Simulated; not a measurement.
MnI2, 3 atoms in the cell. Symmetry: P-3m1, No. 164, trigonal system. The conventional cell has a = 4.160 Å, b = 4.160 Å, c = 6.820 Å, α = 90.00°, β = 90.00°, γ = 120.00°. Around I (site symmetry 3m) lie 3 Mn at 2.95 Å. Around Mn (site symmetry -3m) lie 6 I at 2.95 Å. 

- Program: an electronic-structure code
- Task: relaxation of cell and atoms
- Functional: PBEsol
- Potentials or basis: built-in PAW
- Cutoff: 420 eV (not typed: the program's choice for these potentials)
- k mesh: 7 × 7 × 4
- Occupations: fermi-dirac, width 0.05 eV
- Spin: collinear spin, ferromagnetic start
- Starting moments: [0.0, 0.0, 4.0] μB
- Hubbard terms: Mn d U = 3 eV
- Hubbard projectors: ortho-atomic (the default)
- Double counting: fll (the default)

Potentials or basis: built-in PAW.

The run is started by

```sh
$ dft run input.yaml --threads 2 --pin off --max-ram 5632MiB --backend cpu --events-out ev --progress --plain --runs-dir out
```

Hardware: 2 threads of Intel(R) Xeon(R) Processor @ 2.50GHz (Skylake/Cascade Lake) (shared host).

Question: How long does it take, and how much memory?

Answer: It took 100 s on 2 threads of Intel(R) Xeon(R) Processor @ 2.50GHz (Skylake/Cascade Lake), on a shared host, peak memory 0.58 GiB. Counts: scf iterations 65, plane waves 1991, k points 28, bands 32, ion steps 8.
